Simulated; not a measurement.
Crystal: BW2.

```
W B
1.0
    -2.78400    2.78400    2.37200
     2.78400   -2.78400    2.37200
     2.78400    2.78400   -2.37200
W B
4 2
Direct
  0.83080 0.66920 0.50000
  0.33080 0.83080 0.16160
  0.16920 0.33080 0.50000
  0.66920 0.16920 0.83840
  0.75000 0.75000 0.00000
  0.25000 0.25000 0.00000
```

Program: an electronic-structure code. Alike in all runs: task band structure; potentials or basis built-in PAW; no spin polarisation; cell as given; k mesh 5 × 5 × 5; smearing fermi-dirac 0.05 eV.

Order these runs on this cell by their pressure, lowest first.
A. level revPBE; cutoff (eV) 420
B. level r2SCAN; cutoff (eV) 500
C. level PBEsol; cutoff (eV) 420
D. level LDA; cutoff (eV) 420
E. level BLYP; cutoff (eV) 420

D (-9.2 GPa), C (-3.4 GPa), B (0.2 GPa), A (7.7 GPa), E (15.4 GPa).

Caveats: the PAW data sets come from PBE, with cores solved anew for the run's functional, which leaves a small shift of forces and pressure.

Runs at the PBE level aren't shown here.

Run times: 5 timed runs behind this (inputs of 6 atoms) needed 12 to 38 s of wall time each (median 19 s), on 2 threads of Arm Neoverse N1. Among them: PBEsol band structure, 12 s; r2SCAN band structure, 38 s. This isn't a like-for-like benchmark. The hosts were shared, and the program was a development build.
